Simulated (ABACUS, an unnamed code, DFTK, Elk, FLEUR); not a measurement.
# Equation of state of Cs under PBE

Symmetry: Im-3m, No. 229, cubic system. The conventional cell has a = 6.257 Å, b = 6.257 Å, c = 6.257 Å, α = 90.00°, β = 90.00°, γ = 90.00°.

The cell was scaled at fixed shape and fractions and run with FLEUR, all-electron, FLAPW; PBE, k mesh 6 × 6 × 6 on the cell of 1 atom, fermi-dirac occupations of 0.05 eV, no spin polarisation, no spin-orbit coupling. Energies are those that the program minimises, any entropy of the smearing included. For a metal such a mesh isn't converged to the digits shown.

| V (Å³/atom) | energy over the lowest row (meV/atom) |
| --- | --- |
| 115.1282 | 0.275 |
| 117.5778 | 0.000 |
| 120.0273 | 0.320 |
| 122.4768 | 1.212 |
| 124.9264 | ? |
| 127.3759 | 4.435 |
| 129.8254 | 6.704 |

Task: Fit the third-order Birch-Murnaghan form, give V0, B0 and B′, and predict the energy left open.

Result: With y = (V0/V)^(2/3), E = E0 + (9 V0 B0/16) [(y - 1)³ B′ + (y - 1)² (6 - 4y)]. Least squares through the rows shown give V0 = 117.4383 Å³/atom, E0 = -0.003 meV, B0 = 1.909 GPa (1 eV/Å³ = 160.218 GPa) and B′ = 3.41, with a largest miss of 0.006 meV. At V = 124.9264 the form with these constants gives 2.593 meV; the run gave 2.592 meV an atom. Other set-ups at this level, from all their volumes (Å³/atom, GPa): ABACUS, PseudoDojo NC SR 0.4.1 PBE standard, plane waves: V0 117.372, B0 1.921; the unnamed code, unnamed-code PAW (earlier soft set): V0 117.417, B0 1.92; DFTK, PseudoDojo SR PBE 0.4.1 standard (PBE): V0 117.359, B0 1.922; Elk, all-electron APW+lo, large basis: V0 117.463, B0 1.935.

Wall time of the runs, where recorded: PBE equation of state in the unnamed code, 7.4 s on one thread. The hosts were shared, so the times are rough. The unnamed code was a development build.
